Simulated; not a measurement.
Density of states of NbSb₂ (C2/m, a = 10.229 Å, b = 3.615 Å, c = 8.310 Å, α = 90.00°, β = 120.03°, γ = 90.00°), in states per eV and primitive cell, averaged over bins of 0.4 eV. All numbers below come from an electronic-structure code, DFT PBEsol, scalar-relativistic, plane waves, PAW.

Plane waves to 420 eV, a k mesh through Γ of 10×10×6 on the computed 6-atom cell and Gaussian smearing (0.10 eV); no spin polarisation.

The cell is relaxed at this level. The states (both spins) are summed by tetrahedra on a 15×15×9 mesh at the self-consistent density. Energies are bin centres; the table starts no lower than −8 eV and ends at 6 eV, or lower where the solved bands end.

It is a metal at this level.

```tsv
E − E_F (eV)	total	Nb 4d	Sb 5p	Sb 5s	Nb 5s
-7.85	0.73	0.09	0.09	0.53	0.01
-7.45	0.62	0.08	0.04	0.48	0.01
-7.05	0.00	0.00	0.00	0.00	0.00
-6.65	0.00	0.00	0.00	0.00	0.00
-6.25	0.00	0.00	0.00	0.00	0.00
-5.85	0.16	0.02	0.11	0.00	0.02
-5.45	1.66	0.28	1.19	0.04	0.12
-5.05	3.59	0.66	2.54	0.15	0.19
-4.65	2.99	0.57	2.01	0.18	0.16
-4.25	2.87	0.58	1.91	0.22	0.10
-3.85	2.82	0.60	1.89	0.19	0.10
-3.45	3.13	0.75	1.97	0.22	0.13
-3.05	3.58	1.10	2.05	0.23	0.13
-2.65	4.42	1.50	2.52	0.21	0.10
-2.25	5.04	1.95	2.70	0.19	0.09
-1.85	7.12	3.51	3.23	0.16	0.07
-1.45	6.73	3.45	2.94	0.12	0.05
-1.05	5.47	2.81	2.40	0.08	0.04
-0.65	3.74	2.09	1.48	0.06	0.02
-0.25	1.59	1.00	0.52	0.03	0.00
0.15	0.98	0.71	0.21	0.04	0.00
0.55	3.43	2.55	0.58	0.17	0.03
0.95	3.48	2.10	0.95	0.26	0.04
1.35	4.27	2.41	1.19	0.44	0.06
1.75	5.59	3.26	1.38	0.65	0.06
2.15	4.55	2.61	1.21	0.43	0.09
2.55	5.27	2.95	1.53	0.41	0.11
2.95	4.05	1.69	1.71	0.27	0.09
3.35	3.37	1.22	1.63	0.16	0.08
3.75	4.08	1.37	2.00	0.14	0.14
4.15	5.32	1.51	2.79	0.11	0.28
4.55	5.01	1.24	2.61	0.11	0.39
4.95	4.91	1.05	2.54	0.11	0.51
5.35	3.06	0.53	1.29	0.09	0.45
5.75	2.14	0.21	0.61	0.06	0.44
```

The columns after the total are the main Löwdin projections on the occupied valence shells of the potentials; 2 others are left out. The rest of the total lies in those, in shells that are empty in the free atom, which aren't projected, and between the atoms.

Spin-orbit coupling is left out, which matters for the bands of heavy elements.

Cost: 1 run of about 6.8 core-minutes, on Arm Neoverse V1 (shared hosts).